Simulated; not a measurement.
Al2Pt: the effect of functional

The system is Al2Pt.

```xyz
3
Lattice="0.0000 2.8947 2.8947 2.8947 0.0000 2.8947 2.8947 2.8947 0.0000" Properties=species:S:1:pos:R:3 pbc="T T T"
Pt    0.0000    0.0000    0.0000
Al    4.3420    4.3420    4.3420
Al    1.4473    1.4473    1.4473
```

The cell isn't the ideal one: volume scaled by 0.94.

Alike in all runs:

| Item | Value |
| --- | --- |
| Program | unnamed code |
| Task | single point |
| Potentials or basis | all-electron LAPW, scalar-relativistic |
| Basis error allowed | 0.002 eV/atom |
| k mesh | 8 × 8 × 8 |
| Occupations | fermi-dirac, width 0.05 eV |
| Spin | no spin polarisation |

```csv
functional,cutoff,pressure (GPa)
LDA,249 eV (chosen from the basis error),5.2
PBEsol,249 eV (chosen from the basis error),?
r2SCAN,248 eV (chosen from the basis error),9.6
```

Question: What does the run with functional PBEsol give?

Answer: Pressure 8.6 GPa.

Runs at the PBE level aren't shown here.

Wall time of the runs with 3 atoms in the input: PBEsol single point, 8.2 s; LDA single point, 8.2 s; r2SCAN single point, 10 s. They ran on 2 threads of Arm Neoverse V1. This isn't a like-for-like benchmark. The hosts were shared, so the times are rough. The program was a development build.
